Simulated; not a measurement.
BeCo:

```
CELL_PARAMETERS angstrom
2.60600 0.00000 0.00000
0.00000 2.60600 0.00000
0.00000 0.00000 2.60600
ATOMIC_POSITIONS crystal
Co 0.50000 0.50000 0.50000
Be 0.00000 0.00000 0.00000
```

Base run:

```yaml
Program: an electronic-structure code
Functional: PBE
Potentials_or_basis: built-in PAW
Cutoff: "420 eV (not typed: the program's choice for these potentials)"
k_mesh: 9 × 9 × 9
Occupations: fermi-dirac, width 0.05 eV
Spin: collinear spin, ferromagnetic start
Starting_moments: "[4.0, 0.0] μB"
Fixed_moment: 4 μB
```

Its results: pressure 64.3 GPa; site moments Co +2.90; Be +0.43 μB.

**Question.** The run is repeated on the same cell with these changes: fixed moment from 4 μB to 3 μB; moments at the start from [4.0, 0.0] to [3.0, 0.0]. What comes out?

**Answer.** Pressure 31.4 GPa; site moments Co +2.41; Be +0.21 μB.

Caveats: the pressure on the cell as given is tens of GPa; the total moment is fixed, so each spin has its own Fermi level; the thresholds are loose for stress.

Timing: of two timed runs behind this (PBE single point; inputs of 2 atoms), the shorter took 0.77 s of wall time and the longer 0.83 s, on 2 threads of Intel Xeon 6975P-C (Granite Rapids). The hosts were shared, and the program was a development build.
